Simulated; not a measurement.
# CoSbS: energy against total moment, part 2 of 2

Aim: map the free energy of CoSbS against its total moment. A free run comes first, then runs with N↑ − N↓ held fixed. The cell (6 atoms) is CoSbS in the deposited crystal structure (space group Pmn2_1). Source: COD entry 9004093; the sample's temperature and pressure aren't taken into account.

DFT PBE+U, PAW, plane waves, scalar-relativistic; U − J = 3.7 eV on Co d.

## (6) Total moment fixed at 2 μB

input.yaml

```yaml
crystal:
  lattice:
    - [3.608, 0.0, 0.0]
    - [0.0, 4.873, 0.0]
    - [0.0, 0.0, 5.852]
  atoms:
    - { symbol: Co, position: [0.0, 0.2806, 0.0], spin: 1.0 }
    - { symbol: Co, position: [0.5, 0.7194, 0.5], spin: 1.0 }
    - { symbol: Sb, position: [0.0, 0.0412, 0.374] }
    - { symbol: Sb, position: [0.5, 0.9588, 0.874] }
    - { symbol: S, position: [0.0, 0.454, 0.6337] }
    - { symbol: S, position: [0.5, 0.546, 0.1337] }
magnetization:
  spin_polarized: true
  initial_magnetization: 2
  spin_locking: { lock_magnetization: hard }
hamiltonian:
  xc: pbe
  pseudopotentials: { kind: paw }
  hubbard: { sites: [{ species: Co, l: d, u_eff: 3.7 }] }
basis:
  ecutwfc: 420
kpoints:
  mp_grid: { grid: [6, 5, 4] }
scf:
  occupations: { method: fermi_dirac, width: 0.03 }
  lower_state_search: "off"
  max_iter: 150
output:
  forces: true
  stress: true
```

What it wrote:

```text
[... 16 lines as in an earlier run ...]
Bands: 47, of which v1, the nominal top of the filled ones, is band 38 counted from 1 (37 counted from 0)
[... 12 lines as in an earlier run ...]
Starting moments: Σ|m| = 2 μB on 2 of 6 sites
[... 2 lines as in an earlier run ...]
SCF iter   1: F=—  HF=-25029.942512 eV  |F-HF|=—  |Δ(HF+E_count)|=         —  Δρ=1.74e-1 (↑1.09e-1 ↓1.74e-1)  dr2=7.69e1  dr2_m=1.05e0  M=2.000 μB ∫|m|=2.000 μB  β_m=0.30  ethr=3.10e-3  ⟨swp⟩=7.1  Hψ=13482  notcnv=0  defer=1
preconditioner: auto → Kerker (q_TF=auto, 2.594 Å⁻¹)  [metal: Δε(μ)=0.013 eV  Ē_g=16.922 eV  σ=0.030 eV  W_gap=0.10  n_scr=34 (ndim 8)  ℏωp=28.4 eV  f_vac=0.000  D(μ)=3.52/eV (n_scr^D=28)]
[... 1 line as in an earlier run ...]
SCF iter   2: F=—  HF=-25023.232517 eV  |F-HF|=—  |Δ(HF+E_count)|=    6.71e0  Δρ=7.10e-2 (↑5.10e-2 ↓7.10e-2)  dr2=6.49e0  dr2_m=1.44e-1  M=2.000 μB ∫|m|=2.118 μB  β_m=0.27  ethr=3.10e-3  ⟨swp⟩=3.2  Hψ=8183  notcnv=0  defer=192
SCF iter   3: F=—  HF=-25022.237691 eV  |F-HF|=—  |Δ(HF+E_count)|=   9.95e-1  Δρ=2.36e-2 (↑2.01e-2 ↓2.36e-2)  dr2=3.40e0  dr2_m=3.47e-2  M=2.000 μB ∫|m|=2.067 μB  β_m=0.57  ethr=3.10e-3  ⟨swp⟩=2.0  Hψ=7016  notcnv=0  defer=188
SCF iter   4: F=—  HF=-25022.188847 eV  |F-HF|=—  |Δ(HF+E_count)|=   4.88e-2  Δρ=4.56e-2 (↑3.14e-2 ↓4.56e-2)  dr2=4.21e0  dr2_m=6.21e-2  M=2.000 μB ∫|m|=2.360 μB  β_m=0.72  ethr=3.10e-3  ⟨swp⟩=2.9  Hψ=5361  notcnv=0  defer=185
SCF iter   5: F=—  HF=-25022.174399 eV  |F-HF|=—  |Δ(HF+E_count)|=   1.44e-2  Δρ=3.55e-2 (↑2.01e-2 ↓3.55e-2)  dr2=2.08e0  dr2_m=6.35e-2  M=2.000 μB ∫|m|=2.357 μB  β_m=0.80  ethr=3.10e-3  ⟨swp⟩=2.0  Hψ=3990  notcnv=0  defer=184
SCF iter   6: F=—  HF=-25022.040021 eV  |F-HF|=—  |Δ(HF+E_count)|=   1.34e-1  Δρ=7.88e-3 (↑7.88e-3 ↓4.49e-3)  dr2=5.83e-2  dr2_m=2.72e-2  M=2.000 μB ∫|m|=2.360 μB  β_m=0.90  ethr=2.74e-3  ⟨swp⟩=2.0  Hψ=4354  notcnv=0  defer=186
SCF iter   7: F=—  HF=-25022.074553 eV  |F-HF|=—  |Δ(HF+E_count)|=   3.45e-2  Δρ=6.00e-3 (↑6.00e-3 ↓2.33e-3)  dr2=5.10e-2  dr2_m=1.02e-2  M=2.000 μB ∫|m|=2.468 μB  β_m=0.95  ethr=7.67e-5  ⟨swp⟩=2.2  Hψ=5042  notcnv=0  defer=186
[... 5 lines left out ...]
SCF iter  13: F=—  HF=-25022.083519 eV  |F-HF|=—  |Δ(HF+E_count)|=   5.03e-7  Δρ=1.17e-5 (↑5.77e-6 ↓1.17e-5)  dr2=1.35e-7  dr2_m=3.03e-8  M=2.000 μB ∫|m|=2.666 μB  β_m=1.00  ethr=7.90e-10  ⟨swp⟩=2.1  Hψ=5881  notcnv=0  defer=186
SCF iter  14: F=—  HF=-25022.083519 eV  |F-HF|=—  |Δ(HF+E_count)|=   2.44e-7  Δρ=9.74e-6 (↑7.59e-6 ↓9.74e-6)  dr2=1.79e-7  dr2_m=1.00e-8  M=2.000 μB ∫|m|=2.666 μB  β_m=1.00  ethr=1.32e-10  ⟨swp⟩=4.0  Hψ=10366  notcnv=0
SCF iter  15: F=—  HF=-25022.083519 eV  |F-HF|=—  |Δ(HF+E_count)|=   1.11e-7  Δρ=7.11e-6 (↑5.67e-6 ↓7.11e-6)  dr2=1.04e-7  dr2_m=2.36e-9  M=2.000 μB ∫|m|=2.666 μB  β_m=0.99  ethr=1.78e-10  ⟨swp⟩=2.0  Hψ=5871  notcnv=0  defer=186
SCF iter  16: F=-25022.083519 eV  HF=-25022.083519 eV  |F-HF|=7.49e-9  |Δ(HF+E_count)|=   1.53e-8  Δρ=2.63e-6 (↑1.63e-6 ↓2.63e-6)  dr2=1.14e-8  dr2_m=9.72e-10  M=2.000 μB ∫|m|=2.666 μB  ethr=1.32e-10  ⟨swp⟩=3.3  Hψ=9200  notcnv=0
the last iteration of the SCF fills more bands at one k-point than at another: 38 at σ=↑ k=2 and 40 at σ=↑ k=19; 34 at σ=↓ k=8 and 38 at σ=↓ k=18 (a band counts as filled where it holds over half of its capacity, the bands of one level by their mean; [...]
SCF 1 converged in 16 iterations: F = -25022.083519 eV  dr2 = 1.14e-8
SCF converged after 16 iterations
[... 1 line as in an earlier run ...]
Magnetization: 2.0000 μB (39.0000 up, 37.0000 down)
Absolute magnetization: 2.6704 μB (∫|ρ↑−ρ↓|, with the PAW one-centre terms)
Spin contamination: 0.2829 ħ² per cell (⟨S²⟩ above its minimum at these occupations)
Per-site moments (μB) at R_I (Å): [(1.1022639402078824, 0.9504483347966188), (1.1022639402078818, 0.950448334796619), (-0.040311500362775116, 1.0230604395906724), (-0.04031150036277461, 1.0230604395906722), (-0.0072395863022115155, 0.9504483347966188), (-0.007239586302211613, 0.950448334796619)]
Free energy (F): -25022.083519 eV
Harris-Foulkes:  -25022.083519 eV  (|F-HF|=7.49e-9)
Internal energy: -25022.074660 eV  (E = F + TS)
E sigma→0 (E₀):  -25022.079090 eV
Entropy (-TS):   -0.008859 eV (-1.477 meV/atom)
Fermi energy:    12.661392 (↑ 13.092108, ↓ 12.230677) eV
[... 17 lines left out: energy terms ...]
--- Forces (eV/Å), atoms counted from 1 ---
  atom   1  Co    -0.00000000     0.94829135     0.10811711
  atom   2  Co     0.00000000    -0.94829135     0.10811711
  atom   3  Sb    -0.00000000     0.84136867    -0.29504801
  atom   4  Sb     0.00000000    -0.84136867    -0.29504801
  atom   5  S      0.00000000    -0.07493501     0.18692281
  atom   6  S     -0.00000000     0.07493501     0.18692281
  max |Σ_I F_I| component: 1.62e-5 eV/Å
--- Stress (GPa, compression-positive) ---
        5.287573      -0.000000      -0.000000
       -0.000000      10.058260      -0.000000
       -0.000000      -0.000000       8.006826
  P = ⅓ Tr σ = 7.7842 GPa (77.842 kbar)
Occupation matrices written to <dir>
```

It took 22 s on 2 threads of an x86-64 CPU, shared host; peak memory 0.67 GiB.

Moments: Co1 1.10, Co2 1.10 μB; total 2.00 μB per cell; the free energy is 458 meV per cell above that of step 2.

## (7) Total moment fixed at 6 μB

Edit input.yaml of step 6 so:

```diff
@@ -6,4 +6,4 @@
   atoms:
-    - { symbol: Co, position: [0.0, 0.2806, 0.0], spin: 1.0 }
-    - { symbol: Co, position: [0.5, 0.7194, 0.5], spin: 1.0 }
+    - { symbol: Co, position: [0.0, 0.2806, 0.0], spin: 3.0 }
+    - { symbol: Co, position: [0.5, 0.7194, 0.5], spin: 3.0 }
     - { symbol: Sb, position: [0.0, 0.0412, 0.374] }
@@ -14,3 +14,3 @@
   spin_polarized: true
-  initial_magnetization: 2
+  initial_magnetization: 6
   spin_locking: { lock_magnetization: hard }
```

What it wrote:

```text
[... 29 lines as in an earlier run ...]
Starting moments: Σ|m| = 6 μB on 2 of 6 sites
[... 2 lines as in an earlier run ...]
SCF iter   1: F=—  HF=-25020.937252 eV  |F-HF|=—  |Δ(HF+E_count)|=         —  Δρ=1.69e-1 (↑2.55e-2 ↓1.69e-1)  dr2=3.41e1  dr2_m=5.58e0  M=6.000 μB ∫|m|=6.001 μB  β_m=0.30  ethr=3.10e-3  ⟨swp⟩=7.6  Hψ=15009  notcnv=0
preconditioner: auto → Kerker (q_TF=auto, 2.594 Å⁻¹)  [metal: Δε(μ)=0.024 eV  Ē_g=8.884 eV  σ=0.030 eV  W_gap=0.19  n_scr=34 (ndim 8)  ℏωp=23.2 eV  f_vac=0.000  D(μ)=3.94/eV (n_scr^D=34)]
[... 1 line as in an earlier run ...]
SCF iter   2: F=—  HF=-25019.070043 eV  |F-HF|=—  |Δ(HF+E_count)|=    1.87e0  Δρ=4.43e-2 (↑3.82e-2 ↓4.43e-2)  dr2=3.17e0  dr2_m=1.46e-1  M=6.000 μB ∫|m|=6.000 μB  β_m=0.28  ethr=3.10e-3  ⟨swp⟩=3.0  Hψ=7951  notcnv=0  defer=319
SCF iter   3: F=—  HF=-25018.743933 eV  |F-HF|=—  |Δ(HF+E_count)|=   3.26e-1  Δρ=2.77e-2 (↑1.64e-2 ↓2.77e-2)  dr2=1.40e0  dr2_m=2.55e-1  M=6.000 μB ∫|m|=6.000 μB  β_m=0.58  ethr=3.10e-3  ⟨swp⟩=2.0  Hψ=5600  notcnv=0  defer=315
SCF iter   4: F=—  HF=-25019.357995 eV  |F-HF|=—  |Δ(HF+E_count)|=   6.14e-1  Δρ=1.76e-2 (↑1.35e-2 ↓1.76e-2)  dr2=4.77e-1  dr2_m=3.20e-2  M=6.000 μB ∫|m|=6.001 μB  β_m=0.69  ethr=1.85e-3  ⟨swp⟩=2.7  Hψ=4894  notcnv=0  defer=315
SCF iter   5: F=—  HF=-25019.608253 eV  |F-HF|=—  |Δ(HF+E_count)|=   2.50e-1  Δρ=8.72e-3 (↑3.68e-3 ↓8.72e-3)  dr2=8.38e-2  dr2_m=1.10e-2  M=6.000 μB ∫|m|=6.000 μB  β_m=0.84  ethr=6.27e-4  ⟨swp⟩=2.1  Hψ=5503  notcnv=0  defer=311
SCF iter   6: F=—  HF=-25019.693730 eV  |F-HF|=—  |Δ(HF+E_count)|=   8.55e-2  Δρ=5.26e-3 (↑8.34e-4 ↓5.26e-3)  dr2=1.04e-2  dr2_m=6.53e-3  M=6.000 μB ∫|m|=6.000 μB  β_m=0.92  ethr=1.10e-4  ⟨swp⟩=2.1  Hψ=4806  notcnv=0  defer=311
SCF iter   7: F=—  HF=-25019.754004 eV  |F-HF|=—  |Δ(HF+E_count)|=   6.03e-2  Δρ=3.23e-3 (↑5.60e-4 ↓3.23e-3)  dr2=4.72e-3  dr2_m=2.22e-3  M=6.000 μB ∫|m|=6.000 μB  β_m=0.92  ethr=1.37e-5  ⟨swp⟩=2.2  Hψ=6954  notcnv=0  defer=314
[... 23 lines left out ...]
SCF iter  31: F=—  HF=-25019.771139 eV  |F-HF|=—  |Δ(HF+E_count)|=   1.76e-5  Δρ=1.05e-4 (↑7.61e-6 ↓1.05e-4)  dr2=3.28e-6  dr2_m=2.54e-6  M=6.000 μB ∫|m|=6.001 μB  β_m=1.00  ethr=2.43e-9  ⟨swp⟩=2.0  Hψ=5951  notcnv=0  defer=310
SCF iter  32: F=—  HF=-25019.771141 eV  |F-HF|=—  |Δ(HF+E_count)|=   2.72e-6  Δρ=3.38e-5 (↑2.23e-6 ↓3.38e-5)  dr2=3.29e-7  dr2_m=2.69e-7  M=6.000 μB ∫|m|=6.001 μB  β_m=1.00  ethr=2.43e-9  ⟨swp⟩=2.5  Hψ=6241  notcnv=0  defer=310
SCF iter  33: F=—  HF=-25019.771138 eV  |F-HF|=—  |Δ(HF+E_count)|=   3.04e-6  Δρ=1.12e-5 (↑6.03e-6 ↓1.12e-5)  dr2=1.93e-7  dr2_m=8.30e-9  M=6.000 μB ∫|m|=6.001 μB  β_m=1.00  ethr=4.33e-10  ⟨swp⟩=3.1  Hψ=7054  notcnv=0  defer=310
SCF iter  34: F=-25019.771138 eV  HF=-25019.771138 eV  |F-HF|=7.03e-9  |Δ(HF+E_count)|=   1.56e-7  Δρ=3.04e-6 (↑7.67e-7 ↓3.04e-6)  dr2=4.48e-9  dr2_m=1.93e-9  M=6.000 μB ∫|m|=6.001 μB  ethr=1.32e-10  ⟨swp⟩=2.4  Hψ=12210  notcnv=0
the last iteration of the SCF fills more bands at one k-point than at another: 39 at σ=↑ k=3 and 42 at σ=↑ k=14; 32 at σ=↓ k=8 and 36 at σ=↓ k=18 (a band counts as filled where it holds over half of its capacity, the bands of one level by their mean; [...]
The SCF converged. Along the directions that its mixing steps explored, a Ritz value of the dielectric operator 1 − χ₀K read negative at each of the last 4 readings (its real part and the size of its imaginary part sum to between -0.029 and -0.025).
SCF 1 converged in 34 iterations: F = -25019.771138 eV  dr2 = 4.48e-9
No search for a lower state was made along the close's negative reading: the deck asks for none (scf.lower_state_search: off) (following: asked_to_warn; scf.lower_state_search in the input reference).
SCF converged after 34 iterations
Magnetization: 6.0000 μB (41.0000 up, 35.0000 down)
Absolute magnetization: 6.0014 μB (∫|ρ↑−ρ↓|, with the PAW one-centre terms)
Spin contamination: 0.0813 ħ² per cell (⟨S²⟩ above its minimum at these occupations)
Per-site moments (μB) at R_I (Å): [(2.138494709892898, 0.9504483347966188), (2.138494709892898, 0.950448334796619), (0.15116013564233657, 1.0230604395906724), (0.15116013564233693, 1.0230604395906722), (0.2208363606257076, 0.9504483347966188), (0.2208363606257077, 0.950448334796619)]
Free energy (F): -25019.771138 eV
Harris-Foulkes:  -25019.771138 eV  (|F-HF|=7.03e-9)
Internal energy: -25019.760109 eV  (E = F + TS)
E sigma→0 (E₀):  -25019.765623 eV
Entropy (-TS):   -0.011030 eV (-1.838 meV/atom)
Fermi energy:    13.128002 (↑ 14.288076, ↓ 11.967929) eV
[... 17 lines left out: energy terms ...]
--- Forces (eV/Å), atoms counted from 1 ---
  atom   1  Co    -0.00000000     1.91157111     0.05940116
  atom   2  Co     0.00000000    -1.91157111     0.05940116
  atom   3  Sb    -0.00000000     1.21527372    -0.03171200
  atom   4  Sb     0.00000000    -1.21527372    -0.03171200
  atom   5  S      0.00000000    -0.26833302    -0.02769455
  atom   6  S     -0.00000000     0.26833302    -0.02769455
  max |Σ_I F_I| component: 1.08e-5 eV/Å
--- Stress (GPa, compression-positive) ---
       15.826312      -0.000000      -0.000000
       -0.000000      22.137354      -0.000000
       -0.000000      -0.000000      23.918944
  P = ⅓ Tr σ = 20.6275 GPa (206.275 kbar)
Occupation matrices written to <dir>
```

Caution: the run may have ended on a state that is not the lowest.

Run time: 44 s. Hardware: 2 threads of an x86-64 CPU, shared host; peak memory 0.66 GiB.

Site moments Co1 2.14, Co2 2.14, S5 0.22, S6 0.22 μB, total 6.00 μB; the free energy is 2771 meV per cell above that of step 2.

## (8) Parallel moments scaled by 0.1, free total moment

Edit input.yaml of step 7 so:

```diff
@@ -6,4 +6,4 @@
   atoms:
-    - { symbol: Co, position: [0.0, 0.2806, 0.0], spin: 3.0 }
-    - { symbol: Co, position: [0.5, 0.7194, 0.5], spin: 3.0 }
+    - { symbol: Co, position: [0.0, 0.2806, 0.0], spin: 0.3 }
+    - { symbol: Co, position: [0.5, 0.7194, 0.5], spin: 0.3 }
     - { symbol: Sb, position: [0.0, 0.0412, 0.374] }
@@ -14,4 +14,2 @@
   spin_polarized: true
-  initial_magnetization: 6
-  spin_locking: { lock_magnetization: hard }
 hamiltonian:
@@ -27,3 +25,2 @@
   lower_state_search: "off"
-  max_iter: 150
 output:
```

What it wrote (excerpt; [...] marks lines left out):

```text
[... 28 lines as in an earlier run ...]
Starting moments: Σ|m| = 0.6 μB on 2 of 6 sites
[... 2 lines as in an earlier run ...]
SCF iter   1: F=—  HF=-25031.094398 eV  |F-HF|=—  |Δ(HF+E_count)|=         —  Δρ=1.57e-1 (↑1.32e-1 ↓1.57e-1)  dr2=8.04e1  dr2_m=1.67e-1  M=0.090 μB ∫|m|=0.188 μB  β_m=0.30  ethr=3.10e-3  ⟨swp⟩=7.2  Hψ=12945  notcnv=0
[...]
[... 1 line as in an earlier run ...]
[...]
spin-set hold released at iteration 6 (site moments contracting): the magnetisation degrees of freedom join the quasi-Newton model from the next iteration; the mixer history was flushed
[...]
SCF iter  19: F=-25022.541911 eV  HF=-25022.541911 eV  |F-HF|=1.09e-11  |Δ(HF+E_count)|=  7.28e-12  Δρ=2.88e-7 (↑2.74e-7 ↓2.88e-7)  dr2=1.31e-10  dr2_m=3.57e-11  M=0.000 μB ∫|m|=0.000 μB  ethr=1.89e-11  ⟨swp⟩=2.0  Hψ=8309  notcnv=0
[...]
WARN: the starting moments were not kept: the SCF closed with an absolute magnetisation of 1.7e-5 μB, where they sum to 0.6 μB in size (2 sites). That is at most 0.1 of that sum. Measured as dr2_m measures the in/out step, that magnetisation stands 1.2e-10 eV from none, at or under the [...]
Spin contamination: 0.0000 ħ² per cell (⟨S²⟩ above its minimum at these occupations)
Per-site moments (μB) at R_I (Å): [(1.4402429589482203e-6, 0.9504483347966188), (1.440242958973627e-6, 0.950448334796619), (-3.405541272280489e-7, 1.0230604395906724), (-3.405541271023286e-7, 1.0230604395906722), (-4.868353254719418e-7, 0.9504483347966188), (-4.868353253769348e-7, [...]
Free energy (F): -25022.541911 eV
[...]
E sigma→0 (E₀):  -25022.541420 eV
Entropy (-TS):   -0.000982 eV (-0.164 meV/atom)
Fermi energy:    13.084279 eV
[...]
--- Forces (eV/Å), atoms counted from 1 ---
  atom   1  Co     0.00000000     0.13581054    -0.08321919
  atom   2  Co     0.00000000    -0.13581054    -0.08321919
  atom   3  Sb     0.00000000    -0.14862950     0.00060728
  atom   4  Sb     0.00000000     0.14862950     0.00060728
  atom   5  S      0.00000000     0.11430372     0.08261700
  atom   6  S     -0.00000000    -0.11430372     0.08261700
[...]
--- Stress (GPa, compression-positive) ---
        2.078031      -0.000000      -0.000000
       -0.000000       1.055568      -0.000000
       -0.000000      -0.000000       1.285880
  P = ⅓ Tr σ = 1.4732 GPa (14.732 kbar)
Occupation matrices written to <dir>
```

It took 26 s on 2 threads of an x86-64 CPU, shared host; peak memory 0.67 GiB.

Moments: Co1 0.00, Co2 0.00 μB; total 0.00 μB per cell; the free energy is that of step 2 within 0.5 meV.

## (9) Energy against moment

```
M (μB/cell)  above lowest (meV/cell)  moments of Co1 Co2 Sb3 Sb4 S5 S6 (μB)  pressure (GPa)
       0.00                        0          0.00 0.00 0.00 0.00 0.00 0.00             1.5
       2.00                      458      1.10 1.10 -0.04 -0.04 -0.01 -0.01             7.8
       4.00                      905          1.81 1.81 0.00 0.00 0.08 0.08            15.4
       6.00                     2771          2.14 2.14 0.15 0.15 0.22 0.22            20.6
       8.00                     5203          2.43 2.43 0.31 0.31 0.36 0.36            27.6
```

The 7 runs of this session took 3.1 min in all, from 10 s to 44 s each.

M (μB), meV per cell and a bar:
```
     0.00          0 
     2.00        458 ###
     4.00        905 #####
     6.00       2771 ################
     8.00       5203 ##############################
```

## (10) Results

The summary covers parts 1 to 2.

| quantity | value |
| --- | --- |
| lowest fixed-moment run | M = 0.00 μB, 0 meV above the lowest run |
| free runs end at | 0.00 μB (0 meV), 0.00 μB (0 meV) |
| cost of M = 0 (from this start; opposed moments can cost less) | 0 meV per cell |
| cost of the largest M | 5203 meV per cell at 8.00 μB |

What this shows: The curve is lowest at its point M = 0.00 μB. With the constraint off the moment settles at 0.00 μB, the lowest energy of all runs. The run at M = 6.00 μB reads as a saddle point, so a lower state may exist at that moment.
